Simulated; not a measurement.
Runs of the program on Ta2C. The structure is trigonal, space group P-3m1 (No. 164). The conventional cell has a = 3.106 Å, b = 3.106 Å, c = 4.946 Å, α = 90.00°, β = 90.00°, γ = 120.00°. Ta (site symmetry 3m) is surrounded by 3 C at 2.18 Å. Around C (site symmetry -3m) lie 6 Ta at 2.18 Å.

```csv
task,level,potentials or basis,spin,U,cell,k mesh,cutoff (eV),smearing,start of the occupations,double counting,hubbard projectors,search for lower states,empty bands summed for spectra up to,basis error allowed,other keys,gap on the mesh (eV),pressure (GPa),moment (μB),largest force (eV/Å)
band structure,PBEsol+U,"all-electron LAPW, non-relativistic",off,Ta d U = 4.5 eV,atoms moved at random,10 × 10 × 6,330,fermi-dirac 0.15 eV,auto,fll,ortho-atomic,-,-,0.002 eV/atom,scf.occupations.method = fermi_dirac; scf.occupations.width = 0.15,-,15.9,-,1.05
single point,PBE,"all-electron LAPW, scalar-relativistic",off,-,as given,7 × 7 × 4,300,fermi-dirac 0.02 eV,-,-,-,-,-,0.003 eV/atom,-,none,4.2,-,0.43
density of states,PBEsol+D4,all-electron PAW datasets made for the crystal,"collinear, random start",-,as given,10 × 10 × 6,460,fermi-dirac 0.025 eV,-,-,-,-,-,-,-,none,-5.0,0.00,(a)
relaxation of cell and atoms,PBEsol,"all-electron LAPW, Dirac moment of small components","collinear, ferrimagnetic start",-,relaxed,10 × 10 × 6,-,cold 0.1 eV,-,-,-,-,-,0.002 eV/atom,-,-,0.0,0.00,-
single point,PBE,"all-electron LAPW, scalar-relativistic",off,-,as given,7 × 7 × 4,316,fermi-dirac 0.02 eV,-,-,-,-,-,0.002 eV/atom,-,none,4.2,-,0.43
optical spectrum,PBEsol+D4,"all-electron LAPW, non-relativistic","collinear, antiferromagnetic start",-,as given,10 × 10 × 6,340,gaussian 0.15 eV,-,-,-,off,6 eV,0.001 eV/atom,-,none,-,0.00,-
```

Problem. Estimate the missing entries.

Solution. (a) 0.02.

Caveats: the starting moments weren't kept (some runs); relativity is left out, which matters for the heavier elements (some runs); the k mesh is thin for a metal, which can move the energy by tens of meV per atom (some runs); pairwise dispersion overbinds metals, which lowers pressure and volume (some runs); U is the effective U less J, on atomic orbitals that reach past the spheres (some runs); spin-orbit coupling is left out, which moves the levels of the heavy elements (some runs); U without spin polarisation on a metal has little footing (some runs).

A k mesh can miss the band edges, and the runs leave out spin-orbit coupling on Ta.

A gap of «none» marks a metal or a gap under the smearing width.

The runs don't all hold the same shells in valence.

Cost: 6 timed runs behind this (inputs of 3 atoms) took 9.5 s to 5.5 min of wall time each (median 2 min), on 2 threads of Intel Xeon Platinum 8259CL (Skylake/Cascade Lake) or Intel Xeon Platinum 8375C (Ice Lake). Among them: PBE single point (2 runs), 9.5 to 10 s each; PBEsol+U band structure, 3.1 min; PBEsol cell relaxation, 5.5 min. Launch command of the longest: `dft run input.yaml --threads 2 --pin off --max-ram 5120MiB --backend cpu --events-out ev --progress --plain --runs-dir out`. This isn't a like-for-like benchmark. The hosts were shared, so the times are rough. The program was a development build.
